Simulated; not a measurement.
SrAlSiH: what symmetry allows forces and stress to be

```xyz
4
Lattice="4.1801 0.0000 0.0000 -2.0900 3.6250 -0.0732 0.0000 -0.0992 4.7613" Properties=species:S:1:pos:R:3 pbc="T T T"
Sr    0.0000   -0.0218    0.0218
Al    2.0900    1.1874    2.1787
Si    0.0000    2.3713    2.5538
H     2.0900    1.1851    0.4951
```

The calculation used DFT PBE, scalar-relativistic, plane waves, PAW.

Plane waves to 420 eV, a k mesh through Γ of 12×12×8 on the computed 4-atom cell and Gaussian smearing (0.05 eV); no spin polarisation.

This distorted cell has space group Cm, with 2 operations.

Without a calculation: in which directions can each atom feel a force?

A force must be left unchanged by every operation that keeps its atom in place, so it lies in the space that those operations leave fixed. Atoms that the group maps onto each other feel forces of one size.
```json
{"atom": "Sr1", "site symmetry": "m", "operations at the site": "2", "equivalent to atom": "1", "allowed force (Cartesian)": "in the plane normal to (1.00, 0.00, 0.00)"}
{"atom": "Al2", "site symmetry": "m", "operations at the site": "2", "equivalent to atom": "2", "allowed force (Cartesian)": "in the plane normal to (1.00, 0.00, 0.00)"}
{"atom": "Si3", "site symmetry": "m", "operations at the site": "2", "equivalent to atom": "3", "allowed force (Cartesian)": "in the plane normal to (1.00, 0.00, 0.00)"}
{"atom": "H4", "site symmetry": "m", "operations at the site": "2", "equivalent to atom": "4", "allowed force (Cartesian)": "in the plane normal to (1.00, 0.00, 0.00)"}
```

That leaves 8 independent force components of 12, tied by 2 conditions that the forces sum to zero, so 6 remain. A relaxation in this cell that keeps the symmetry moves the atoms in these directions alone.

And the stress tensor?

It must be invariant under the point group, which leaves 4 independent components: xz, xy vanish.

Do the computed values obey this?

Yes. Forces (eV/Å):
```
Sr1  0.000  0.112 -0.034
Al2  0.000 -0.294  0.320
Si3  0.000  0.209  0.160
H4   0.000 -0.027 -0.445
```

Stress (GPa, compression positive, xx yy zz yz xz xy): 4.28 2.62 4.59 2.05 0.00 0.00. The program imposes the same operations on density, forces and stress, so this confirms the analysis and is no independent test of the calculation.

The PBE single point behind this (4 atoms in its input) took 22 s (wall time) on one thread (processor not recorded). The program was a development build.
